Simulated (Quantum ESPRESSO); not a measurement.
The system is SrHg.

```
Hg Sr
1.0
     3.95500    0.00000    0.00000
     0.00000    3.95500    0.00000
     0.00000    0.00000    3.95500
Hg Sr
1 1
Direct
  0.00000 0.00000 0.00000
  0.50000 0.50000 0.50000
```

- Program: Quantum ESPRESSO 7.5
- Task: single point
- Functional: PBE
- Potentials or basis: SSSP 1.3 efficiency PBE
- Cutoff: 816 eV
- Density cutoff: 5987 eV
- k mesh: 7 × 7 × 7
- Occupations: fermi-dirac, width 0.05 eV
- Spin: no spin polarisation

On this cell: pressure 1.6 GPa; largest force zero by symmetry; band gap on the k mesh none (metal or under the smearing width).

The same run follows on a disturbed copy (atoms moved at random, drawn with an rms of 0.05 Å):

```xyz
2
Lattice="3.9550 0.0000 0.0000 0.0000 3.9550 0.0000 0.0000 0.0000 3.9550" Properties=species:S:1:pos:R:3 pbc="T T T"
Hg    0.0267   -0.0068   -0.0317
Sr    1.9529    1.9956    1.9896
```

Question: What changes?

Answer: The energy (extrapolated to zero smearing) moves by +2.2 meV/atom; pressure 1.6 GPa; largest force 0.127 eV/Å; band gap on the k mesh none (metal or under the smearing width).

Forces on the atoms (eV/Å):
```
Hg  -0.090  0.044  0.077
Sr   0.090 -0.044 -0.077
```

Time and hardware: of two timed runs behind this (PBE single point; inputs of 2 atoms), the shorter took 35 s of wall time and the longer 3.7 min, on one thread of Arm Neoverse V1. Launch command of the longer: `OMP_NUM_THREADS=1 pw.x -in pw.in > pw.out`. The hosts were shared with other jobs, which can slow a run.
